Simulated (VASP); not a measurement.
Crystal: TiHgO3.

```
O Ti Hg
1.0
     2.72212    4.71486    0.00000
    -2.72212    4.71486    0.00000
    -2.72212    1.57161    4.59044
O Ti Hg
6 2 2
Direct
  0.66500 0.08500 0.75000
  0.25000 0.91500 0.75000
  0.83500 0.50000 0.75000
  0.75000 0.08500 0.25000
  0.33500 0.91500 0.25000
  0.16500 0.50000 0.25000
  0.00000 0.00000 0.00000
  0.50000 0.00000 0.50000
  0.25000 0.50000 0.75000
  0.75000 0.50000 0.25000
```

Base run:

| Property | Result |
| --- | --- |
| Program | VASP 6.6.1 |
| Functional | revPBE |
| Potentials or basis | VASP PAW PBE potentials, release 64 (O, Ti_sv, Hg) |
| Cutoff | 520 eV |
| k mesh | 5 × 5 × 5 |
| Occupations | fermi-dirac, width 0.1 eV |
| Spin | no spin polarisation |

Its results: band gap on the k mesh 1.43 eV, direct; pressure 3.8 GPa; largest force 0.135 eV/Å.

Q: The run is repeated on the same cell with these changes: functional from revPBE to PBE. What comes out?

A: Band gap on the k mesh 1.39 eV, direct; pressure 0.3 GPa; largest force 0.116 eV/Å.

PBE binds more tightly than revPBE, so the same cell stands under less pressure.

Caveats: spin-orbit coupling is left out, which moves the levels of the heavy elements; an odd mesh through Γ misses points on the zone boundary, where band edges often lie; the PAW data sets were made with another functional, which shifts forces and pressure a little (some runs).

Wall times with 10 atoms in the input: PBE single point, 6.5 min; revPBE single point, 8.2 min. They ran on one MPI rank of AMD EPYC 7R13 (Zen 3). Launch command: `mpirun -np 1 vasp_std > vasp.out`. This isn't a like-for-like benchmark. The hosts were shared with other jobs.
